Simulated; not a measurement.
CaHCl: reading a single point

```
Cl H Ca
1.0
     3.87252    0.00000    0.00000
     0.00000    3.87252    0.00000
     0.00000    0.00000    6.88772
Cl H Ca
2 2 2
Direct
  0.25000 0.25000 0.64950
  0.75000 0.75000 0.35050
  0.75000 0.25000 0.00000
  0.25000 0.75000 0.00000
  0.25000 0.25000 0.19490
  0.75000 0.75000 0.80510
```

Level: PBE, no spin polarisation; 420 eV; 7×7×4 Γ-centred mesh; gaussian occupations (width 0.0469 eV); the program, fixed geometry.

- Forces: The largest is on Ca5 (and as large on other atoms): 0.12 eV/Å, components (0.00, 0.00, -0.12). It makes 55° with the line to a nearest neighbour, H3 at 2.36 Å.
- Electronic structure: The gap is 3.74 eV, direct at the points sampled. A semilocal functional usually gives too small a gap.
- Charges: Bader charges in e: Ca +1.52, H -0.70, Cl -0.81. In the mean Ca gives up most and Cl takes most.
- Stress: The pressure is -0.8 GPa (compression positive), so with the atoms held at these fractions the cell would first shrink.

Origin: a database entry at a rescaled volume.

Cost: the run behind this (6 atoms in its input) took 34 s of wall time on one thread (processor not recorded). The program was a development build.
